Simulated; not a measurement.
# BaAs2Rh2 (I4/mmm): reference runs

Reference runs on BaAs2Rh2: the cell as given and a disturbed copy.

Program: an electronic-structure code. These are calculated values, not measurements. Logs are shortened: lines on timing, memory, paths and dates and some standing lists are left out, and cuts for length are marked.

## Step 1: The crystal as given

It takes space group I4/mmm (No. 139, tetragonal). The conventional cell has a = 4.061 Å, b = 4.061 Å, c = 13.060 Å, α = 90.00°, β = 90.00°, γ = 90.00°. Ba (site symmetry 4/mmm) is surrounded by 8 As at 3.44 Å and 8 Rh at 3.85 Å. Rh (site symmetry -4m2) has 4 As at 2.45 Å as nearest neighbours. As (site symmetry 4mm) is surrounded by 4 Rh at 2.45 Å.

The cell is a database's computed one.

## Step 2: Single point, PBE

Input file input.yaml:

```yaml
crystal:
  lattice:
    - [-2.0306114045, 2.0306114045, 6.530150366]
    - [2.0306114045, -2.0306114045, 6.530150366]
    - [2.0306114045, 2.0306114045, -6.530150366]
  atoms:
    - { symbol: Ba, position: [0.0, 0.0, 0.0] }
    - { symbol: Rh, position: [0.25, 0.75, 0.5] }
    - { symbol: Rh, position: [0.75, 0.25, 0.5] }
    - { symbol: As, position: [0.64524083, 0.64524083, 0.0] }
    - { symbol: As, position: [0.35475917, 0.35475917, 0.0] }
hamiltonian:
  xc: pbe
  pseudopotentials: { kind: paw }
kpoints:
  mp_grid: { grid: [9, 9, 9] }
scf:
  occupations: { method: fermi_dirac, width: 0.05 }
output:
  forces: true
  stress: true
  eigenvalues: true
```

Potentials or basis: built-in PAW.

Started as:

```
> dft run input.yaml --threads 2 --pin off --max-ram 5120MiB --backend cpu --events-out ev --progress --plain --runs-dir out
```

Log:

```text
Warning: RAYON_NUM_THREADS=2 ignored (pool sized by the plan → 2); use --threads N
basis.fft_grid_basis auto: the FFT boxes are laid along the combinations [[1, 0, 1], [0, 1, 1], [0, 0, 1]] of the cell's own vectors, 4.061, 4.061 and 7.134 Å long. The dense box has 30×30×48 points. Along the cell's own vectors, as sized, it would have 48×48×48, 2.56 times as many. Of the 16 symmetry operations that the crystal satisfies within crystal.symmetry.tolerance (time reversal apart; of a slab, those that keep its plane) the dense box along the cell's own vectors carries 16, and the one as laid loses 12 of those. basis.fft_grid_basis: typed keeps the cell's own vectors: state it where this run's energies or levels are differenced outside the engine with another run's, or held beside a run that keeps those vectors.
Engine: dft, aarch64-unknown-linux-gnu
Pseudopotentials: kind: paw
Pseudopotential: Ba, paw, valence charge 10, recommended cutoff 420 eV (normal), Ba.paw
Pseudopotential: Rh, paw, valence charge 17, recommended cutoff 420 eV (normal), Rh.paw
Pseudopotential: As, paw, valence charge 15, recommended cutoff 420 eV (normal), As.paw
Functional definition: PBE
  parameter kappa = 0.804
  parameter beta = 0.06672455060314922
  exchange = pbe_x(kappa = kappa, mu = beta*pi^2/3)
  correlation = pbe_c(beta = beta)
Crystal: 5 atoms, lattice volume = 107.705 Å³
Basis set: ecut = 420 eV, 2121 PW (Γ), FFT grids on a1+a3, a2+a3, a3, exchange–correlation on 60×60×96 points (8 copies of the dense FFT grid, shifted against one another)
Bands: 45, of which v1, the nominal top of the filled ones, is band 37 counted from 1 (36 counted from 0)
Symmetry: 16 space group operations
Space group: I4/mmm (ITA 139), of the structure as read, at distance tolerance 4.8e-5 Å
k-points: 75 of 729
Non-local potential: Ba, projectors of the file, l = 0: 3, l = 1: 2, l = 2: 2, l = 3: 2
Non-local potential: Rh, projectors of the file, l = 0: 3, l = 1: 2, l = 2: 2, l = 3: 1
Non-local potential: As, projectors of the file, l = 0: 2, l = 1: 2, l = 2: 3, l = 3: 1
PAW form: soft (Blöchl's): semilocal exchange-correlation on the pseudo side does not see the compensation charge
PAW one-centre angular grid: Ba, 194 points (default); XC on 64 Gauss nodes
PAW one-centre angular grid: Rh, 590 points (default); XC on 64 Gauss nodes
PAW one-centre angular grid: As, 590 points (default); XC on 64 Gauss nodes
Initial density: superposition of atomic densities (neutral atoms: chi_scale 0, normalization atom), corrected by the library's trained network
Initial wavefunctions: pseudopotential atomic-orbital guess
Functional: x = pbe(κ = 0.804, μ = 0.2195149727645171), c = pbe(β = 0.06672455060314922)
SCF iter   1: F=—  HF=-28471.712830 eV  |F-HF|=—  |Δ(HF+E_count)|=         —  Δρ=2.16e-3  dr2=5.39e-3  ethr=1.77e-3  ⟨swp⟩=8.5  Hψ=14363  notcnv=0  defer=27
preconditioner: auto → Kerker (q_TF=auto, 2.563 Å⁻¹)  [metal: Δε(μ)=0.027 eV  Ē_g=8.575 eV  σ=0.050 eV  W_gap=0.14  n_scr=32 (ndim 8)  ℏωp=21.5 eV  f_vac=0.000  D(μ)=3.20/eV (n_scr^D=24)]
SCF iter   2: F=—  HF=-28471.713358 eV  |F-HF|=—  |Δ(HF+E_count)|=   5.28e-4  Δρ=1.27e-3  dr2=2.40e-3  ethr=7.28e-6  ⟨swp⟩=2.7  Hψ=6736  notcnv=0  defer=59
SCF iter   3: F=—  HF=-28471.713418 eV  |F-HF|=—  |Δ(HF+E_count)|=   6.07e-5  Δρ=4.71e-4  dr2=3.96e-4  ethr=3.25e-6  ⟨swp⟩=2.1  Hψ=4157  notcnv=0  defer=59
SCF iter   4: F=—  HF=-28471.713399 eV  |F-HF|=—  |Δ(HF+E_count)|=   1.91e-5  Δρ=2.65e-4  dr2=1.71e-4  ethr=5.35e-7  ⟨swp⟩=2.5  Hψ=5910  notcnv=0  defer=59
SCF iter   5: F=—  HF=-28471.713397 eV  |F-HF|=—  |Δ(HF+E_count)|=   2.65e-6  Δρ=1.02e-4  dr2=3.98e-5  ethr=2.31e-7  ⟨swp⟩=2.6  Hψ=5600  notcnv=0  defer=59
SCF iter   6: F=—  HF=-28471.713404 eV  |F-HF|=—  |Δ(HF+E_count)|=   7.39e-6  Δρ=6.70e-5  dr2=1.93e-5  ethr=5.38e-8  ⟨swp⟩=2.0  Hψ=5294  notcnv=0  defer=59
SCF iter   7: F=—  HF=-28471.713402 eV  |F-HF|=—  |Δ(HF+E_count)|=   1.89e-6  Δρ=2.37e-5  dr2=2.89e-6  ethr=2.61e-8  ⟨swp⟩=1.8  Hψ=3493  notcnv=0  defer=59
SCF iter   8: F=—  HF=-28471.713402 eV  |F-HF|=—  |Δ(HF+E_count)|=   4.08e-7  Δρ=7.12e-6  dr2=2.08e-7  ethr=3.90e-9  ⟨swp⟩=2.0  Hψ=4779  notcnv=0  defer=59
SCF iter   9: F=-28471.713402 eV  HF=-28471.713402 eV  |F-HF|=2.55e-8  |Δ(HF+E_count)|=   2.34e-8  Δρ=2.82e-6  dr2=2.96e-8  ethr=1.35e-10  ⟨swp⟩=10.0  Hψ=14943  notcnv=0
SCF 1 converged in 9 iterations: F = -28471.713402 eV  dr2 = 2.96e-8
SCF converged after 9 iterations
Free energy (F): -28471.713402 eV
Harris-Foulkes:  -28471.713402 eV  (|F-HF|=2.55e-8)
Internal energy: -28471.685768 eV  (E = F + TS)
E sigma→0 (E₀):  -28471.699585 eV
Entropy (-TS):   -0.027634 eV (-5.527 meV/atom)
Fermi energy:    13.854829 eV
--- Per-component energies (eV) ---
  E_band       = -842.195518
  E_kinetic    = 1528.054429
  E_local      = -10344.148038  (includes V_loc(G=0)·N_el)
  E_nonlocal   = -570.709362
  E_hartree    = 4759.689934
  E_xc         = -772.584399
  E_vxc        = -854.517289  (∫ρ·V_xc dr)
  E_paw        = -16074.020963  (= ΣΔE_a)
  E_vpaw       = -120.240296  (= ΣTr[D̂ρ^β])
  E_aug_tail   = 0.001713  (compensation charges beyond the density's cutoff)
  E_ewald      = -6997.969081
  E_smearing   = -0.027634  (= −TS)
  E_closure    = -0.000000  (closes the sum)
  Σ components = -28471.713402   (vs F -28471.713402, Δ=0.00e0)
--- Forces (eV/Å), atoms counted from 1 ---
  atom   1  Ba    -0.00000000     0.00000000     0.00000000
  atom   2  Rh     0.00000000     0.00000000     0.00000000
  atom   3  Rh     0.00000000     0.00000000     0.00000000
  atom   4  As     0.00000000    -0.00000000    -0.37454385
  atom   5  As     0.00000000    -0.00000000     0.37454385
  max |Σ_I F_I| component: 1.11e-16 eV/Å
--- Stress (GPa, compression-positive) ---
        1.657831       0.000000       0.000000
        0.000000       1.657831       0.000000
        0.000000       0.000000       1.122445
  P = ⅓ Tr σ = 1.4794 GPa (14.794 kbar)
--- Band table (eV; the first three rows and the last of 75) ---
  k-point 0: bands = ["-65.0112", "-64.9778", "-33.0677", "-33.0677", "-32.8806", "-32.8806", "-32.8556", "-32.8126", "-22.1846", "-22.1803", "-22.1755", "-22.1745", "-22.1739", "-22.1739", "-22.1719", "-22.1719", "-22.1587", "-22.1570", "-14.3917", "0.1059", "0.5714", "0.5714", "1.3005", "2.6698", "7.8518", "8.7963", "8.8044", "8.8044", "9.1821", "10.4847", "10.4847", "11.6684", "11.6849", "12.5500", "12.9844", "12.9844", "13.7073", "14.0795", "15.7875", "15.7881", "16.0550", "16.0550", "17.4946", "18.5703", "18.5780"]
  k-point 1: bands = ["-65.0092", "-64.9797", "-33.0706", "-33.0439", "-32.9057", "-32.8785", "-32.8529", "-32.8150", "-22.1843", "-22.1804", "-22.1754", "-22.1746", "-22.1743", "-22.1740", "-22.1723", "-22.1721", "-22.1586", "-22.1570", "-14.3802", "0.1668", "0.3623", "0.5033", "1.5863", "2.6271", "8.0960", "8.5761", "8.8917", "8.9472", "9.3950", "10.1396", "10.5168", "11.6133", "11.7364", "12.3317", "12.4816", "12.6822", "13.9011", "14.1066", "14.9522", "15.8726", "16.3050", "16.5093", "17.7558", "18.0264", "18.7023"]
  k-point 2: bands = ["-65.0042", "-64.9846", "-33.0779", "-32.9834", "-32.9688", "-32.8730", "-32.8462", "-32.8210", "-22.1835", "-22.1808", "-22.1755", "-22.1750", "-22.1748", "-22.1741", "-22.1736", "-22.1728", "-22.1583", "-22.1569", "-14.3513", "0.1104", "0.3112", "0.3366", "2.0309", "2.5475", "8.0584", "8.8341", "9.2431", "9.2915", "9.3343", "9.8742", "10.4325", "11.2992", "11.5786", "11.8873", "11.9699", "12.1061", "14.0134", "14.0328", "14.4196", "15.4840", "16.7720", "16.9470", "17.4376", "18.1386", "18.3900"]
  k-point 74: bands = ["-65.0101", "-64.9788", "-33.0625", "-33.0621", "-32.8867", "-32.8863", "-32.8542", "-32.8138", "-22.1845", "-22.1803", "-22.1754", "-22.1745", "-22.1739", "-22.1736", "-22.1725", "-22.1722", "-22.1581", "-22.1575", "-14.3855", "-0.0595", "0.4413", "0.5831", "2.0683", "2.2174", "8.0582", "8.5184", "8.7159", "8.8989", "9.2947", "10.3576", "10.4358", "11.4981", "12.4350", "12.5444", "12.9255", "13.0145", "13.2748", "13.9967", "14.8900", "15.5386", "15.8801", "17.5605", "17.7370", "17.9629", "18.0234"]
```

Run time: 10 s. Hardware: 2 threads of Arm Neoverse V2, shared host; peak memory 0.57 GiB.

What came out:

```yaml
Free_energy: -28471.7134 eV
Pressure: 1.5 GPa
Largest_force: 0.375 eV/Å
Band_gap_on_the_k_mesh: none (metal or under the smearing width)
```

Forces on the atoms (eV/Å):
```
Ba   0.000  0.000  0.000
Rh   0.000  0.000  0.000
Rh   0.000  0.000  0.000
As   0.000  0.000 -0.375
As   0.000  0.000  0.375
```

## Step 3: Single point, PBE (atoms moved at random, drawn with an rms of 0.05 Å)

Input file input.yaml:

```yaml
crystal:
  lattice:
    - [-2.0306114045, 2.0306114045, 6.530150366]
    - [2.0306114045, -2.0306114045, 6.530150366]
    - [2.0306114045, 2.0306114045, -6.530150366]
  atoms:
    - { symbol: Ba, position: [0.003667, 0.002019, -0.000976] }
    - { symbol: Rh, position: [0.255662, 0.756528, 0.509229] }
    - { symbol: Rh, position: [0.738701, 0.236952, 0.481287] }
    - { symbol: As, position: [0.636615, 0.645933, -0.005783] }
    - { symbol: As, position: [0.346017, 0.361325, -0.000109] }
hamiltonian:
  xc: pbe
  pseudopotentials: { kind: paw }
kpoints:
  mp_grid: { grid: [9, 9, 9] }
scf:
  occupations: { method: fermi_dirac, width: 0.05 }
output:
  forces: true
  stress: true
  eigenvalues: true
  write_density: true
  write_potential: true
  elf: true
  volumetric_format: npy
```

Potentials or basis: built-in PAW.

Started as:

```
> dft run input.yaml --threads 2 --pin off --max-ram 5120MiB --backend cpu --events-out ev --progress --plain --runs-dir out
```

Log:

```text
Warning: RAYON_NUM_THREADS=2 ignored (pool sized by the plan → 2); use --threads N
basis.fft_grid_basis auto: the FFT boxes are laid along the combinations [[1, -1, 0], [0, 1, 0], [1, 0, 1]] of the cell's own vectors, 5.743, 7.134 and 4.061 Å long. The dense box has 40×48×30 points. Along the cell's own vectors, as sized, it would have 48×48×48, 1.92 times as many. basis.fft_grid_basis: typed keeps the cell's own vectors: state it where this run's energies or levels are differenced outside the engine with another run's, or held beside a run that keeps those vectors. Those combinations have planes normal to reciprocal vector 3, as the cell's own vectors have. Each planar average written beside output.write_density, output.write_potential has a row for each plane of the box: 30. The volumetric files lie along those combinations, not along the cell's own vectors: a cube or XSF file states them, and fields.json those of NumPy files.
Engine: dft, aarch64-unknown-linux-gnu
Pseudopotentials: kind: paw
Pseudopotential: Ba, paw, valence charge 10, recommended cutoff 420 eV (normal), Ba.paw
[... 63 lines left out ...]
  max |Σ_I F_I| component: 9.76e-6 eV/Å
--- Stress (GPa, compression-positive) ---
        2.518306       0.140389       0.456630
        0.140389       1.421234      -0.557931
        0.456629      -0.557931       1.262832
  P = ⅓ Tr σ = 1.7341 GPa (17.341 kbar)
--- Band table (eV; the first three rows and the last of 365) ---
  k-point 0: bands = ["-65.0102", "-64.9757", "-33.0870", "-33.0526", "-32.9012", "-32.8725", "-32.8422", "-32.8052", "-22.1853", "-22.1813", "-22.1789", "-22.1758", "-22.1748", "-22.1728", "-22.1718", "-22.1696", "-22.1588", "-22.1572", "-14.3904", "0.1038", "0.5686", "0.5733", "1.3015", "2.6691", "7.8517", "8.7393", "8.8052", "8.8448", "9.1977", "10.4263", "10.5335", "11.6672", "11.6858", "12.5239", "12.9509", "13.0366", "13.6933", "14.0765", "15.7636", "15.7938", "16.0314", "16.0998", "17.5024", "18.5667", "18.5704"]
  k-point 1: bands = ["-65.0082", "-64.9777", "-33.0785", "-33.0424", "-32.9136", "-32.8786", "-32.8405", "-32.8089", "-22.1850", "-22.1814", "-22.1790", "-22.1760", "-22.1748", "-22.1731", "-22.1720", "-22.1700", "-22.1588", "-22.1572", "-14.3788", "0.1631", "0.3632", "0.5031", "1.5866", "2.6269", "8.0953", "8.5787", "8.8654", "8.9535", "9.4093", "10.1325", "10.5188", "11.6075", "11.7367", "12.3077", "12.4749", "12.7105", "13.8874", "14.1014", "14.9605", "15.8676", "16.2727", "16.5457", "17.7568", "18.0278", "18.7107"]
  k-point 2: bands = ["-65.0032", "-64.9825", "-33.0790", "-33.0092", "-32.9499", "-32.8773", "-32.8344", "-32.8163", "-22.1842", "-22.1817", "-22.1792", "-22.1767", "-22.1750", "-22.1738", "-22.1725", "-22.1708", "-22.1586", "-22.1571", "-14.3499", "0.1063", "0.3125", "0.3362", "2.0306", "2.5476", "8.0624", "8.8316", "9.2020", "9.2863", "9.3527", "9.8886", "10.4340", "11.2932", "11.5767", "11.8720", "11.9645", "12.1337", "13.9973", "14.0166", "14.4368", "15.4887", "16.7593", "16.9500", "17.4399", "18.1410", "18.3841"]
  k-point 364: bands = ["-64.9998", "-64.9858", "-33.0850", "-33.0066", "-32.9458", "-32.8776", "-32.8382", "-32.8148", "-22.1837", "-22.1820", "-22.1797", "-22.1773", "-22.1749", "-22.1739", "-22.1728", "-22.1708", "-22.1584", "-22.1571", "-14.3334", "-0.0511", "0.3352", "0.3809", "2.2165", "2.4975", "8.0469", "8.8762", "9.1838", "9.4813", "9.5293", "10.1952", "10.2320", "10.9258", "11.3671", "11.6608", "11.7603", "11.9952", "13.6834", "14.0290", "14.5942", "14.7708", "16.6647", "17.3420", "17.5172", "18.2596", "18.3736"]
```

rho_z.tsv:

```text
# z_ang	rho[e/angstrom^3]
# format = dft-planar-average/11
# lattice	-2.030611405	2.030611405	6.530150366
# lattice	2.030611405	-2.030611405	6.530150366
# lattice	2.030611405	2.030611405	-6.530150366
# sites	5
# site	56	-0.005328324	0.001364571	0.043503862
# site	45	2.051110427	0.016982003	3.284410958
# site	45	-0.041550371	1.996164113	3.228284316
# site	33	0.007178211	-0.030664263	8.412995151
# site	33	0.030863263	-0.031305936	4.619761407
0.000000	1.108462e0
0.237790	1.051280e0
0.475580	9.176022e-1
0.713370	7.528150e-1
0.951160	6.016233e-1
1.188949	4.906784e-1
[... 22 lines left out ...]
6.658117	9.442140e-1
6.895907	1.067698e0
```

v_z.tsv:

```text
# z_ang	v_es[eV]	v_tot[eV]
# format = dft-planar-average/11
# xc	pbe
# density_cutoff_ev	1680
# datasets	Ba=:simpson_from_first_knot:soft	Rh=:simpson_from_first_knot:soft	As=:simpson_from_first_knot:soft
# lattice	-2.030611405	2.030611405	6.530150366
# lattice	2.030611405	-2.030611405	6.530150366
# lattice	2.030611405	2.030611405	-6.530150366
# sites	5
# site	56	-0.005328324	0.001364571	0.043503862
# site	45	2.051110427	0.016982003	3.284410958
# site	45	-0.041550371	1.996164113	3.228284316
# site	33	0.007178211	-0.030664263	8.412995151
# site	33	0.030863263	-0.031305936	4.619761407
0.000000	8.621863e0	-2.661257e0
0.237790	8.567845e0	-2.687477e0
0.475580	8.448087e0	-2.726388e0
0.713370	8.295200e0	-2.755825e0
0.951160	8.146125e0	-2.764636e0
1.188949	8.008448e0	-2.770953e0
[... 22 lines left out ...]
6.658117	8.502329e0	-2.678786e0
6.895907	8.596833e0	-2.662012e0
```

Run time: 2.2 min. Hardware: 2 threads of Arm Neoverse V2, shared host; peak memory 1.3 GiB.

What came out:

```yaml
Free_energy: -28471.6636 eV
Pressure: 1.7 GPa
Largest_force: 0.857 eV/Å
Band_gap_on_the_k_mesh: none (metal or under the smearing width)
```

Forces in eV/Å, atoms in the order of the input:
```
Ba   0.053 -0.071 -0.164
Rh  -0.260 -0.611 -0.223
Rh   0.750  0.314  0.271
As  -0.391  0.329 -0.339
As  -0.152  0.038  0.456
```

Levels at points of the mesh, in eV from the Fermi level:
```tsv
k point	band 33	band 34	band 35	band 36	band 37	band 38	band 39	band 40	band 41	band 42
(0.00, 0.00, 0.00)	-2.16	-1.32	-0.90	-0.81	-0.16	0.23	1.91	1.94	2.18	2.25
```
